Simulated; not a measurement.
## SnTe: the effect of functional

SnTe:

```
Te Sn
1.0
     0.00000    3.58691    3.58691
     3.58691    0.00000    3.58691
     3.58691    3.58691    0.00000
Te Sn
1 1
Direct
  0.25000 0.25000 0.25000
  0.00000 0.00000 0.00000
```

Measurements of this composition are mostly on another form, of space group No. 225.

The cell isn't the ideal one: volume scaled by 0.98.

Alike in all runs:

```yaml
Program: an electronic-structure code
Task: single point
Potentials_or_basis: all-electron LAPW, scalar-relativistic
Basis_error_allowed: 0.001 eV/atom
k_mesh: 7 × 7 × 7
Occupations: fermi-dirac, width 0.05 eV
Spin: no spin polarisation
```

```tsv
functional	cutoff	gap on the mesh (eV)	pressure (GPa)
LDA	193 eV (chosen from the basis error)	0.22	-1.8
PBEsol	193 eV (chosen from the basis error)	0.24	-0.9
r2SCAN	192 eV (chosen from the basis error)	?	?
```

Problem. What does the run with functional r2SCAN give?

Solution. gap on the mesh 0.35 eV; pressure -0.1 GPa.

Caveats: spin-orbit coupling is left out, which moves the levels of the heavy elements; an odd mesh through Γ misses points on the zone boundary, where band edges often lie.

Runs at the PBE level aren't shown here.

Wall times with 2 atoms in the input: PBEsol single point, 11 s; LDA single point, 11 s; r2SCAN single point, 15 s. They ran on one thread of Intel Xeon Platinum 8375C (Ice Lake). This isn't a like-for-like benchmark. The hosts were shared, and the program was a development build.
